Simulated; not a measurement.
# Gradients in Na3MgPCO7 at several cell volumes

Reference cell: a COD entry (perhaps calculated rather than measured), ions relaxed with PBE at fixed cell.

```cif
data_Na3MgPCO7
_symmetry_space_group_name_H-M 'P2_1/m'
_symmetry_Int_Tables_number 11
_cell_length_a 5.1560
_cell_length_b 6.6165
_cell_length_c 8.8266
_cell_angle_alpha 90.000
_cell_angle_beta 90.308
_cell_angle_gamma 90.000
loop_
_atom_site_label
_atom_site_type_symbol
_atom_site_symmetry_multiplicity
_atom_site_Wyckoff_symbol
_atom_site_fract_x
_atom_site_fract_y
_atom_site_fract_z
Na1 Na 4 f 0.7488 0.9943 0.2651
Na5 Na 2 e 0.7630 0.2500 0.9184
Mg Mg 2 e 0.7822 0.7500 0.6466
P P 2 e 0.7074 0.2500 0.5852
C C 2 e 0.7299 0.7500 0.9369
O13 O 2 e 0.9574 0.7500 0.8747
O15 O 2 e 0.5267 0.7500 0.8492
O17 O 2 e 0.7063 0.7500 0.0822
O19 O 4 f 0.7793 0.4383 0.6820
O23 O 2 e 0.8503 0.2500 0.4317
O25 O 2 e 0.5909 0.7500 0.4462
```

One atom of each set is listed.

All values are calculated (DFT, PBE, plane waves and PAW, scalar-relativistic, 420 eV cutoff, Γ-centred 4×3×3 k-points, Fermi–Dirac smearing 0.02 eV), not measured.

The cell is scaled uniformly, and the ions keep their fractional positions. The k-mesh differs between the runs (4×4×3 at 0.95, 4×3×3 at 0.98, 4×3×3 at 1.00, 4×3×3 at 1.01, 4×3×3 at 1.06), which moves gradients too. Five of the sites with a gradient are followed.

| V/V₀ | Na1 V_zz (η) | Na5 V_zz (η) | Mg V_zz (η) | P V_zz (η) | C V_zz (η) |
| --- | --- | --- | --- | --- | --- |
| 0.95 | -1.06 (0.45) | 1.89 (0.78) | 0.61 (0.18) | 0.33 (0.26) | 2.61 (0.02) |
| 0.98 | -0.99 (0.44) | 1.80 (0.78) | 0.60 (0.14) | 0.31 (0.54) | 2.56 (0.02) |
| 1.00 | -0.95 (0.43) | 1.74 (0.77) | 0.58 (0.13) | 0.29 (0.76) | 2.52 (0.02) |
| 1.01 | ? | ? | ? | ? | ? |
| 1.06 | -0.85 (0.40) | 1.59 (0.75) | 0.54 (0.05) | -0.29 (0.65) | 2.42 (0.03) |

**Question.** Fill in the row for V/V₀ = 1.01 (V_zz in 10²¹ V/m²).

**Answer.** Na1: -0.94 (0.42), Na5: 1.71 (0.77), Mg: 0.58 (0.11), P: 0.28 (0.85), C: 2.51 (0.03). Worked for C: a power law through the other 4 rows, |V_zz| = 2.52 × (V/V₀)^-0.69, gives 2.50 at V/V₀ = 1.01, against 2.51 from the run (-0.0 %). Logarithmic slopes d ln|V_zz|/d ln V over the series, for the sites that change steadily: Na1 -2.0, Na5 -1.6, Mg -1.1, C -0.7. Point charges on a uniformly scaled lattice would give −1; charge that moves in the bonds makes the difference.

The atoms aren't relaxed in the scaled cells (forces up to 1.4 eV/Å): every bond scales with the cell, where a real crystal would keep its stiff bonds nearly fixed.

On some sites the largest principal value moves to another axis along the series, and the sign of V_zz can flip with it.

Timing: 5 timed runs behind this (inputs of 26 atoms) took 54 s to 3.1 min of wall time each (median 58 s), on one thread of Arm Neoverse V1. Launch command: `dft run input.yaml --threads 1 --pin off --max-ram 3072MiB --backend cpu --events-out ev --progress --plain --runs-dir out`. The hosts were shared with other jobs. The program was a development build.
